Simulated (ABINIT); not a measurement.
# SrC2 (I4/mmm) in ABINIT: further runs

The runs below take SrC2 through single point, relaxation of cell and atoms, with PBEsol, LDA.

Program: ABINIT 10.8.3 (patched build). These are calculated values, not measurements. Logs are shortened: lines on timing, memory, paths and dates and some standing lists are left out, and cuts for length are marked. The log counts tension as positive stress, the text compression.

**1. Starting point**

The structure is tetragonal, space group I4/mmm (No. 139). Conventional cell: a = 4.114 Å, b = 4.114 Å, c = 6.766 Å, α = 90.00°, β = 90.00°, γ = 90.00°. Sr (site symmetry 4/mmm) is surrounded by 10 C at 2.79 to 2.97 Å. C (site symmetry 4mm) has 1 C at 1.19 Å as nearest neighbours.

**2. Single point, PBEsol**

Contents of run.abi:

```
# Pseudopotentials
pp_dirpath "./"
pseudos "Sr.upf, C.upf"

# Structure
acell 3*1.0
rprim
    -3.8874500973     3.8874500973     6.3929434796
     3.8874500973    -3.8874500973     6.3929434796
     3.8874500973     3.8874500973    -6.3929434796
ntypat 2
znucl 38 6
natom 3
typat 1 2 2
xred
     0.0000000000     0.0000000000     0.0000000000
     0.5880000000     0.5880000000     0.0000000000
     0.4120000000     0.4120000000     0.0000000000

# Plane-wave basis
ecut 1006.821291 eV

# k points
kptopt 1
ngkpt 7 7 7
nshiftk 1
shiftk 0.0 0.0 0.0

# Exchange and correlation
ixc -116133

# Bands and occupations
nband 13
occopt 3
tsmear 0.05 eV

# SCF cycle
nstep 100
tolvrs 1.0e-10

# Output
iomode 3
prtwf 0
prtden 0
prteig 0
prtebands 0
```

Potentials or basis: PseudoDojo NC SR PBEsol v0.4.1 standard.

Launch:

```bash
$ mpirun --bind-to none -np 4 abinit run.abi > log 2>&1
```

run.abo:

```text
.Version 10.8.3 of ABINIT
 Symmetries : space group I4/m m m (#139); Bravais tI (body-center tetrag.)
================================================================================
 Values of the parameters that define the memory need of the present run
     intxc =       0    ionmov =       0      iscf =       7    lmnmax =       6
     lnmax =       6     mgfft =      48  mpssoang =       3    mqgrid =    3001
     natom =       3  nloc_mem =       1    nspden =       1   nspinor =       1
    nsppol =       1      nsym =      16    n1xccc =    2501    ntypat =       2
    occopt =       3   xclevel =       2
       mpw =        4181          nfft =      110592          nkpt =          40
================================================================================
================================================================================

--------------------------------------------------------------------------------
------------- Echo of variables that govern the present computation ------------
--------------------------------------------------------------------------------
 -outvars: echo values of preprocessed input variables --------
            acell      1.0000000000E+00  1.0000000000E+00  1.0000000000E+00 Bohr
              amu      8.76200000E+01  1.20110000E+01
             ecut      3.70000000E+01 Hartree
              ixc     -116133
         kptrlatt        7    0    0      0    7    0      0    0    7
          kptrlen      5.44243014E+01
            natom           3
            nband          13
            ngfft          48      48      48
             nkpt          40
            nstep         100
             nsym          16
           ntypat           2
           occopt           3
           prtden           0
        prtebands           0
           prteig           0
            prtwf           0
            rprim     -3.8874500973E+00  3.8874500973E+00  6.3929434796E+00
                       3.8874500973E+00 -3.8874500973E+00  6.3929434796E+00
                       3.8874500973E+00  3.8874500973E+00 -6.3929434796E+00
          spgroup         139
           tolvrs      1.00000000E-10
           tsmear      1.83746611E-03 Hartree
            typat      1  2  2
           xangst      0.0000000000E+00  0.0000000000E+00  0.0000000000E+00
                      -2.1489386433E-16  2.6271984750E-16  3.9784079973E+00
                       2.7172688008E-17  6.3380348920E-18  2.7875919981E+00
            xcart      0.0000000000E+00  0.0000000000E+00  0.0000000000E+00
                      -4.0609054972E-16  4.9646855961E-16  7.5181015320E+00
                       5.1348938441E-17  1.1977150122E-17  5.2677854272E+00
             xred      0.0000000000E+00  0.0000000000E+00  0.0000000000E+00
                       5.8800000000E-01  5.8800000000E-01  1.1624330555E-17
                       4.1200000000E-01  4.1200000000E-01  8.1449390961E-18
            znucl       38.00000    6.00000

[... 104 lines left out ...]

 Mean square residual over all n,k,spin=   56.443E-08; max=  68.797E-06
 reduced coordinates (array xred) for    3 atoms
       0.000000000000      0.000000000000      0.000000000000
       0.588000000000      0.588000000000      0.000000000000
       0.412000000000      0.412000000000      0.000000000000
 rms dE/dt=  6.9592E-01; max dE/dt=  8.5233E-01; dE/dt below (all hartree)
    1       0.000000000000      0.000000000000      0.000000000000
    2      -0.852329885478     -0.852329885478      0.852329885478
    3       0.852329885478      0.852329885478     -0.852329885478

 cartesian coordinates (angstrom) at end:
    1      0.00000000000000     0.00000000000000     0.00000000000000
    2     -0.00000000000000     0.00000000000000     3.97840799729541
    3      0.00000000000000     0.00000000000000     2.78759199810495

 cartesian forces (hartree/bohr) at end:
    1     -0.00000000000000    -0.00000000000000    -0.00000000000000
    2     -0.00000000000000     0.00000000000000     0.13332354465480
    3      0.00000000000000    -0.00000000000000    -0.13332354465480
 frms,max,avg= 6.2849322E-02 1.3332354E-01   0.000E+00  0.000E+00  0.000E+00 h/b

 cartesian forces (eV/Angstrom) at end:
    1     -0.00000000000000    -0.00000000000000    -0.00000000000000
    2     -0.00000000000000     0.00000000000000     6.85577231407143
    3      0.00000000000000    -0.00000000000000    -6.85577231407143
 frms,max,avg= 3.2318421E+00 6.8557723E+00   0.000E+00  0.000E+00  0.000E+00 e/A
 length scales=  1.000000000000  1.000000000000  1.000000000000 bohr
              =  0.529177210544  0.529177210544  0.529177210544 angstroms
 Fermi (or HOMO) energy (hartree) =   0.15106   Average Vxc (hartree)=  -0.34089
 Eigenvalues (hartree) for nkpt=  40  k points:
 kpt#   1, nband= 13, wtk=  0.00292, kpt=  0.0000  0.0000  0.0000 (reduced coord)
  -1.10219   -0.44075   -0.44075   -0.43636   -0.35003    0.03635    0.04223    0.07492
   0.07492    0.25378    0.25378    0.28354    0.31218
      occupation numbers for kpt#   1
   2.00000    2.00000    2.00000    2.00000    2.00000    2.00000    2.00000    2.00000
   2.00000    0.00000    0.00000    0.00000    0.00000
 prteigrs : prtvol=0 or 1, do not print more k-points.

--- !EnergyTerms
iteration_state     : {dtset: 1, }
comment             : Components of total free energy in Hartree
kinetic             :  1.72775536022379E+01
hartree             :  8.20730251916371E+00
xc                  : -1.25021916011771E+01
Ewald energy        : -3.20746023479575E+01
psp_core            :  9.85718767543694E-01
local_psp           : -3.27736112991967E+01
non_local_psp       :  4.68934572579589E+00
internal            : -4.61904846335902E+01
'-kT*entropy'       : -2.39896541132640E-11
total_energy        : -4.61904846336142E+01
total_energy_eV     : -1.25690711825433E+03
band_energy         : -5.15071420280594E+00
...

 Cartesian components of stress tensor (hartree/bohr^3)
  sigma(1 1)=  8.05741565E-05  sigma(3 2)=  0.00000000E+00
  sigma(2 2)=  8.05741565E-05  sigma(3 1)=  0.00000000E+00
  sigma(3 3)= -6.76906382E-04  sigma(2 1)=  0.00000000E+00

-Cartesian components of stress tensor (GPa)         [Pressure=  5.0580E+00 GPa]
- sigma(1 1)=  2.37057353E+00  sigma(3 2)=  0.00000000E+00
- sigma(2 2)=  2.37057353E+00  sigma(3 1)=  0.00000000E+00
- sigma(3 3)= -1.99152733E+01  sigma(2 1)=  0.00000000E+00

== END DATASET(S) ==============================================================
================================================================================

 -outvars: echo values of variables after computation  --------
            acell      1.0000000000E+00  1.0000000000E+00  1.0000000000E+00 Bohr
           etotal     -4.6190484634E+01
            fcart     -0.0000000000E+00 -0.0000000000E+00 -0.0000000000E+00
                      -1.3048328386E-17  8.2945942215E-19  1.3332354465E-01
                       1.3048328386E-17 -8.2945942215E-19 -1.3332354465E-01
            rprim     -3.8874500973E+00  3.8874500973E+00  6.3929434796E+00
                       3.8874500973E+00 -3.8874500973E+00  6.3929434796E+00
                       3.8874500973E+00  3.8874500973E+00 -6.3929434796E+00
           strten      8.0574156493E-05  8.0574156493E-05 -6.7690638245E-04
                       0.0000000000E+00  0.0000000000E+00  0.0000000000E+00
           xangst      0.0000000000E+00  0.0000000000E+00  0.0000000000E+00
                      -2.1489386433E-16  2.6271984750E-16  3.9784079973E+00
                       2.7172688008E-17  6.3380348920E-18  2.7875919981E+00
             xred      0.0000000000E+00  0.0000000000E+00  0.0000000000E+00
                       5.8800000000E-01  5.8800000000E-01  1.1624330555E-17
                       4.1200000000E-01  4.1200000000E-01  8.1449390961E-18
 Calculation completed.
```

It took 22 s on 4 MPI ranks of Intel Xeon 6975P-C (Granite Rapids), shared host; peak memory 0.4 GiB.

Results:

```yaml
Free_energy: -1256.9071 eV
Pressure: 5.1 GPa
Largest_force: 6.856 eV/Å
Band_gap_on_the_k_mesh: 1.87 eV, indirect (least direct gap 2.65 eV)
Valence_electrons_inside_the_program's_atomic_spheres: Sr 6.72; C 4.37
```

Forces in eV/Å, atoms in the order of the input:
```
Sr   0.000  0.000  0.000
C    0.000  0.000  6.856
C    0.000  0.000 -6.856
```

Caveat: an odd mesh through Γ misses points on the zone boundary, where band edges often lie; forces of over 1 eV/Å show positions far from the minimum, so gaps and moduli don't describe the material at rest. PBEsol gaps usually lie below the measured ones, often by a third to a half.

**3. Relaxation of cell and atoms, LDA**

Contents of run.abi:

```
pp_dirpath "./"
pseudos "Sr.upf, C.upf"

acell 3*1.0 Angstrom
rprim
    -2.0571500000     2.0571500000     3.3830000000
     2.0571500000    -2.0571500000     3.3830000000
     2.0571500000     2.0571500000    -3.3830000000
ntypat 2
znucl 38 6
natom 3
typat 1 2 2
chkprim 0
chksymtnons 0
tolsym 1.0e-6
xred
            0.0            0.0            0.0
   0.5880000000   0.5880000000            0.0
   0.4120000000   0.4120000000            0.0

ecut 41.0
ecutsm 0.5

kptopt 1
ngkpt 7 7 7
nshiftk 1
shiftk 0.0 0.0 0.0

ixc 7

nband 13
occopt 3
tsmear 0.05 eV

nstep 80
tolvrs 1.0e-12

iomode 3
prteig 0
prtebands 0
prtwf 0
prtden 0

ionmov 2
optcell 2
ntime 50
tolmxf 2.0e-5
dilatmx 1.08
```

Potentials or basis: PseudoDojo NC SR LDA v0.4.1 standard.

Launch:

```bash
$ mpirun --bind-to none -np 4 abinit run.abi > log 2>&1
```

run.abo:

```text
.Version 10.8.3 of ABINIT
 Symmetries : space group I4/m m m (#139); Bravais tI (body-center tetrag.)
================================================================================
 Values of the parameters that define the memory need of the present run
     intxc =       0    ionmov =       2      iscf =       7    lmnmax =       6
     lnmax =       6     mgfft =      54  mpssoang =       3    mqgrid =    3001
     natom =       3  nloc_mem =       1    nspden =       1   nspinor =       1
    nsppol =       1      nsym =      16    n1xccc =    2501    ntypat =       2
    occopt =       3   xclevel =       1
       mpw =        6120          nfft =      157464          nkpt =          40
================================================================================
================================================================================

--------------------------------------------------------------------------------
------------- Echo of variables that govern the present computation ------------
--------------------------------------------------------------------------------
 -outvars: echo values of preprocessed input variables --------
            acell      1.8897261259E+00  1.8897261259E+00  1.8897261259E+00 Bohr
              amu      8.76200000E+01  1.20110000E+01
          chkprim           0
      chksymtnons           0
          dilatmx      1.08000000E+00
             ecut      4.10000000E+01 Hartree
           ecutsm      5.00000000E-01 Hartree
           ionmov           2
              ixc           7
[... 1405 lines left out ...]
band_energy         : -4.77329875875269E+00
...

 rms coord change=  3.8664E-03   atom, delta coord (reduced):
     1       -0.000000000000      0.000000000000      0.000000000000
     2        0.005799609212      0.005799609212     -0.000000000000
     3       -0.005799609212     -0.005799609212     -0.000000000000

 Cartesian components of stress tensor (hartree/bohr^3)
  sigma(1 1)= -5.03810149E-09  sigma(3 2)=  0.00000000E+00
  sigma(2 2)= -5.03810149E-09  sigma(3 1)=  0.00000000E+00
  sigma(3 3)=  6.48655101E-09  sigma(2 1)=  0.00000000E+00

-Cartesian components of stress tensor (GPa)         [Pressure=  3.5204E-05 GPa]
- sigma(1 1)= -1.48226063E-04  sigma(3 2)=  0.00000000E+00
- sigma(2 2)= -1.48226063E-04  sigma(3 1)=  0.00000000E+00
- sigma(3 3)=  1.90840919E-04  sigma(2 1)=  0.00000000E+00

== END DATASET(S) ==============================================================
================================================================================

 -outvars: echo values of variables after computation  --------
            acell      8.2675677333E+00  8.2675677333E+00  8.2675677333E+00 Bohr
           etotal     -4.6321695948E+01
            fcart     -1.7646519734E-23 -0.0000000000E+00 -1.7646519734E-23
                       1.0973165167E-22  7.4438612202E-23  4.3803069234E-07
                      -9.2085131937E-23 -7.4438612202E-23 -4.3803069234E-07
            rprim     -4.5630419578E-01  4.5630419578E-01  7.6391947340E-01
                       4.5630419578E-01 -4.5630419578E-01  7.6391947340E-01
                       4.5630419578E-01  4.5630419578E-01 -7.6391947340E-01
           strten     -5.0381014916E-09 -5.0381014937E-09  6.4865510051E-09
                       0.0000000000E+00  0.0000000000E+00  0.0000000000E+00
           xangst      6.8883141616E-18  1.6767390599E-18 -4.9105568851E-18
                       6.4249832812E-17 -7.8941841259E-17  3.9691396407E+00
                      -1.4079628515E-16  1.3048356611E-16  2.7151686329E+00
             xred     -3.1468510594E-19  9.9060079930E-19  2.1451946925E-18
                       5.9379960921E-01  5.9379960921E-01 -3.6797457911E-18
                       4.0620039079E-01  4.0620039079E-01 -2.5829133318E-18
 Calculation completed.
```

Wall time 3.7 min (4 MPI ranks of Intel Xeon 6975P-C (Granite Rapids), shared host); peak memory 0.44 GiB.

What came out:

```
Free energy                            : -1260.4776 eV
Relaxed volume                         : 17.76 Å³/atom
Relaxed cell                           : a = 4.375 Å, b = 4.375 Å, c = 4.375 Å, α = 125.70°, β = 125.70°, γ = 80.38°
Space group after relaxing (to 0.05 Å) : I4/mmm (No. 139)
Energy gained by relaxing              : 79.8 meV/atom
Ionic steps                            : 12
Pressure after relaxing                : 0.0 GPa
Band gap on the k mesh                 : 1.34 eV, indirect (least direct gap 2.26 eV)
```

Step by step:
```tsv
step	energy change (eV)	largest force (eV/Å)	pressure (GPa)	volume (Å³)
1	0.0000	6.2247	2.72	57.27
2	0.0451	4.9497	-9.50	57.74
3	-0.1937	1.0353	-4.40	56.84
4	-0.2140	0.5466	-2.02	56.05
5	-0.2232	0.4706	-1.56	55.45
6	-0.2386	0.0200	0.16	53.25
7	-0.2388	0.0366	-0.01	53.36
8	-0.2392	0.0384	-0.14	53.43
9	-0.2394	0.0184	-0.11	53.37
10	-0.2394	0.0035	-0.03	53.30
11	-0.2394	0.0002	0.00	53.28
12	-0.2394	0.0000	0.00	53.28
```

Final structure:
```
CELL_PARAMETERS angstrom
-1.99633 1.99633 3.34215
1.99633 -1.99633 3.34215
1.99633 1.99633 -3.34215
ATOMIC_POSITIONS crystal
Sr 0.00000 0.00000 0.00000
C 0.59380 0.59380 0.00000
C 0.40620 0.40620 0.00000
```

Caveat: an odd mesh through Γ misses points on the zone boundary, where band edges often lie. LDA usually gives volumes a few per cent too small.
